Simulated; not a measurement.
From the elastic tensor of NbRu₃ at 2 GPa (stress–strain coefficients) to moduli and sound speeds

Level of theory: DFT PBEsol, scalar-relativistic, plane waves, PAW. Settings: 420 eV plane-wave cutoff, Γ-centred 12×12×12 mesh, Fermi-Dirac smearing of 0.15 eV. No spin polarisation.

It takes space group Pm-3m (No. 221, cubic). The conventional cell has a = 3.845 Å, b = 3.845 Å, c = 3.845 Å, α = 90.00°, β = 90.00°, γ = 90.00°. Nb (site symmetry m-3m) is surrounded by 12 Ru at 2.72 Å. Ru (site symmetry 4/mmm) has 4 Nb at 2.72 Å and 8 Ru at 2.72 Å as nearest neighbours.

In a metal, frequencies and elastic constants depend on the k mesh and the smearing, soft modes and shear constants most.

Relaxed-ion constants (GPa, on the Cartesian axes of the calculation):
C11 = 425.2, C12 = 239.0, C13 = 239.0, C22 = 425.2, C23 = 239.0, C33 = 425.2, C44 = 189.7, C55 = 189.7, C66 = 189.7 GPa; the others vanish.

Density 11.568 g/cm³; 4 atoms in 56.86 Å³.

The values that follow are for a polycrystal of randomly turned grains, by Hill's mean where one number stands.

* Bulk modulus, Voigt / Reuss / Hill: 301.1 / 301.1 / 301.1 GPa
* Shear modulus, Voigt / Reuss / Hill: 151.1 / 134.1 / 142.6 GPa
* Young's modulus: 369 GPa
* Poisson ratio: 0.296
* Pugh ratio B/G: 2.11
* Universal anisotropy index: 0.63
* Longitudinal and transverse sound speeds: 6516 and 3510 m/s
* Debye temperature from the mean sound speed: 482 K

Run time: a run of the PBEsol elastic-constant calculation behind this (4 atoms in its input) took 2.4 min on one thread of Arm Neoverse V1, with a peak memory of 0.75 GiB. The command was `dft run input.yaml --threads 1 --pin off --max-ram 3072MiB --backend cpu --events-out ev --progress --plain --runs-dir out`. The host was shared with other jobs. The program was a development build.
